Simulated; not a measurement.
Ideal shear of a crystal plane in Ta3Ru

All numbers below come from DFT PBEsol, scalar-relativistic, plane waves, PAW. Settings: plane waves to 420 eV, k-mesh 17×17×3 (Γ-centred), Gaussian smearing 0.15 eV. Spin–orbit coupling is left out, which can shift energies with elements as heavy as these. No spin polarisation. Energies are free energies at this smearing, counted from the undisturbed cell; pressure is positive in compression.

The undisturbed cell (relaxed at this level; with this scan's settings it stands at 0.1 GPa; it needn't be the usual structure):

```
Ta Ru
1.0
    -1.63462    2.31805    0.00000
    -1.63462   -2.31805    0.00000
     0.00000    0.00000   17.49154
Ta Ru
6 2
Direct
  0.50000 0.50000 0.19768
  0.50000 0.50000 0.69768
  0.00000 0.00000 0.06590
  0.00000 0.00000 0.56590
  0.50000 0.50000 0.93412
  0.50000 0.50000 0.43412
  0.00000 0.00000 0.81590
  0.00000 0.00000 0.31590
```

The cut lies on the cell's a–b face, a (0 0 1) plane (indices in the standard cell, whose axes needn't be the Cartesian ones shown) of area 7.58 Å², between layers 2.30 Å apart. Vector c is tilted by f times 1·a − 1·b (length 4.636 Å) with the atoms' Cartesian places fixed: one unrelaxed fault a cell. The traction is dγ/du, the slope of γ against the slip u in Å. Some rows repeat others by symmetry and weren't run.

```csv
f,γ (mJ/m²),traction (GPa)
0.0000,0,0.0
0.0833,237,11.5
0.1667,803,16.9
0.2500,1526,20.5
0.3333,2392,25.7
0.4167,3518,29.4
0.5000,4195,0.0
0.5833,3518,-29.4
0.6667,2392,-25.7
0.7500,1526,-20.5
0.8333,803,-16.9
0.9167,237,-11.5
```

Read off the first barrier and the stress needed to climb it, and compare with Frenkel's sinusoid.

The first sampled maximum lies at f = 0.500, a slip of 2.32 Å, with γ ≈ 4195 mJ/m², which stands in for the unstable fault energy γ_us, and the steepest sampled slope before it is 29.4 GPa. A sinusoid γ = γ_us sin²(πu/λ) with its maximum there has λ = 4.64 Å and a largest slope πγ_us/λ = 28.4 GPa (1 mJ/m² per Å = 0.01 GPa).

Is there a metastable fault on this line?

Apart from points where γ returns to about zero, no local minimum shows among the samples, so at this sampling the line offers no fault for a dislocation to split on; a fault can still lie off the line.

The cut is rigid; relaxing the faces lowers these energies and usually the stresses.

In a metal these slopes depend on the k mesh and the smearing.

Cost: 7 runs of about 8.5 core-minutes in all, on Intel Xeon 6975P-C (Granite Rapids) (shared hosts).